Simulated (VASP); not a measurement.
A run of VASP 6.6.1 is set up as follows.

The input INCAR:

```
SYSTEM = TiSe
  ALGO = Normal
  EDIFF = 1E-6
  EDIFFG = -0.01
  ENCUT = 520
  GGA = PE
  IBRION = 2
  ISIF = 3
  ISMEAR = 0
  LASPH = .TRUE.
  LCHARG = .FALSE.
  LREAL = .FALSE.
  LWAVE = .FALSE.
  NELM = 120
  NSW = 90
  PREC = Accurate
  SIGMA = 0.1
```

The input KPOINTS:

```
k-points
0
G
  9 9 5
  0 0 0
```

POSCAR

```
TiSe
1.0
    3.5590000000      0.0000000000      0.0000000000
   -1.7795000000      3.0821844100      0.0000000000
    0.0000000000      0.0000000000      6.2200000000
Ti Se
2 2
Direct
    0.0000000000      0.0000000000      0.0000000000
    0.0000000000      0.0000000000      0.5000000000
    0.3333333300      0.6666666700      0.2500000000
    0.6666666700      0.3333333300      0.7500000000
```

Potentials or basis: VASP PAW PBE potentials, release 64 (Ti_sv, Se).

Launch:

```sh
$ cat potpaw_PBE.64/Ti_sv/POTCAR potpaw_PBE.64/Se/POTCAR > POTCAR
$ mpirun -np 1 vasp_std > vasp.out
```

Task: Estimate the band gap on the k mesh.

Result: None (metal or under the smearing width).

Task: Predict the relaxed cell.

Result: a = 3.422 Å, b = 3.422 Å, c = 6.815 Å, α = 90.00°, β = 90.00°, γ = 120.00°.

Step by step:
```
step  energy change (eV)  largest force (eV/Å)  pressure (GPa)  volume (Å³)
   1              0.0000                0.0000            4.74        68.23
   2             -0.1118                0.0000           -4.29        73.27
   3             -0.1175                0.0000           -2.87        72.32
   4             -0.2127                0.0000           -2.32        71.07
   5             -0.2389                0.0000           -1.68        70.17
   6             -0.2395                0.0000           -1.58        70.03
   7             -0.2391                0.0000            1.69        68.17
   8             -0.2445                0.0000           -0.02        69.11
```

PBE usually gives volumes a little too large and moduli too small. Zero-point motion and thermal expansion aren't in these numbers.

The PBE cell relaxation behind this (4 atoms in its input) took 3.1 min (wall time) on one MPI rank of Intel Xeon 6975P-C (Granite Rapids). The host was shared, so the time is rough.
